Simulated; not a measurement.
Input of a run:

Contents of input.yaml:

```yaml
crystal:
  lattice:
    - [2.9194, 0.0, 0.0]
    - [-1.4597, 2.5282745638, 0.0]
    - [0.0, 0.0, 4.713]
  atoms:
    - { symbol: Ti, position: [0.3333333333, 0.6666666667, 0.72126] }
    - { symbol: Ti, position: [0.6666666667, 0.3333333333, 0.27874] }
    - { symbol: O, position: [0.0, 0.0, 0.0] }
hamiltonian:
  xc: { exchange: pbe, correlation: pbe, exx: { coeff: 0.25, omega: 0.2 } }
  pseudopotentials: { kind: paw }
kpoints:
  mp_grid: { grid: [5, 5, 3] }
scf:
  occupations: { method: fermi_dirac, width: 0.05 }
output:
  forces: true
  stress: true
  eigenvalues: true
  write_density: true
  write_potential: true
  elf: true
  volumetric_format: npy
```

Potentials or basis: built-in PAW.

Launch:

```sh
$ dft run input.yaml --threads 2 --pin off --max-ram 5632MiB --backend cpu --events-out ev --progress --plain --runs-dir out
```

(1) Predict the largest force.

(2) What does it give for the band gap on the k mesh?

(3) Predict the pressure.

Results:

(1) 0.852 eV/Å.

(2) none (metal or under the smearing width).

(3) 6.0 GPa.

Caveat: the k mesh is coarse (spacing up to 0.50 Å⁻¹), so the values aren't converged, least of all with exact exchange; the PAW data sets come from PBE, with cores solved anew for the run's functional, which leaves a small shift of forces and pressure; the thresholds are loose for stress.

Timing: a run of the calculation behind this (3 atoms in its input) took 9.4 s on 2 threads of Intel Xeon Platinum 8559C (Emerald Rapids), with a peak memory of 0.69 GiB. The host was shared, and the program was a development build.
